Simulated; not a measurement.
# Li₃Sb: what symmetry allows forces and stress to be

```yaml
crystal:
  lattice:
    - [0.01331, 3.30938, 3.25051]
    - [3.28314, 0.00000, 3.26382]
    - [3.26983, 3.30938, 0.01331]
  atoms:
    - { symbol: Li, position: [0.50000, 0.50000, 0.50000] }
    - { symbol: Li, position: [0.27156, 0.22844, 0.27156] }
    - { symbol: Li, position: [0.72844, 0.77156, 0.72844] }
    - { symbol: Sb, position: [0.00000, 0.00000, 0.00000] }
```

All numbers below come from DFT PBE, scalar-relativistic, plane waves, PAW.

Settings: cutoff 420 eV, Γ-centred mesh 8×8×8 on the computed 4-atom cell, Gaussian smearing of 0.02 eV; no spin polarisation.

This distorted cell has space group C2/m, with 4 operations.

Q: Without a calculation: in which directions can each atom feel a force?

A: A force must be left unchanged by every operation that keeps its atom in place, so it lies in the space that those operations leave fixed. Atoms that the group maps onto each other feel forces of one size.
| atom | site symmetry | operations at the site | equivalent to atom | allowed force (Cartesian) |
| --- | --- | --- | --- | --- |
| Li1 | 2/m | 4 | 1 | none |
| Li2 | 2 | 2 | 2 | along (0.00, 1.00, 0.00) |
| Li3 | 2 | 2 | 2 | along (0.00, 1.00, 0.00) |
| Sb4 | 2/m | 4 | 4 | none |

That leaves 1 independent force component of 12. A relaxation in this cell that keeps the symmetry moves the atoms in these directions alone.

Q: And the stress tensor?

A: It must be invariant under the point group, which leaves 4 independent components: yz, xy vanish.

Q: Do the computed values obey this?

A: Yes. Forces (eV/Å):
```
Li1  0.000  0.000  0.000
Li2  0.000 -0.386  0.000
Li3  0.000  0.386  0.000
Sb4  0.000  0.000  0.000
```

Stress (GPa, compression positive, xx yy zz yz xz xy): 0.26 0.06 0.37 0.00 -0.11 0.00. The program imposes the same operations on density, forces and stress, so this confirms the analysis and is no independent test of the calculation.

Run time: the PBE single point behind this (4 atoms in its input) took 12 s of wall time on one thread (processor not recorded). The command was `dft run input.yaml --threads 1 --pin off --max-ram 1331MiB --backend cpu --events-out ev --progress --plain --runs-dir out`. The program was a development build.
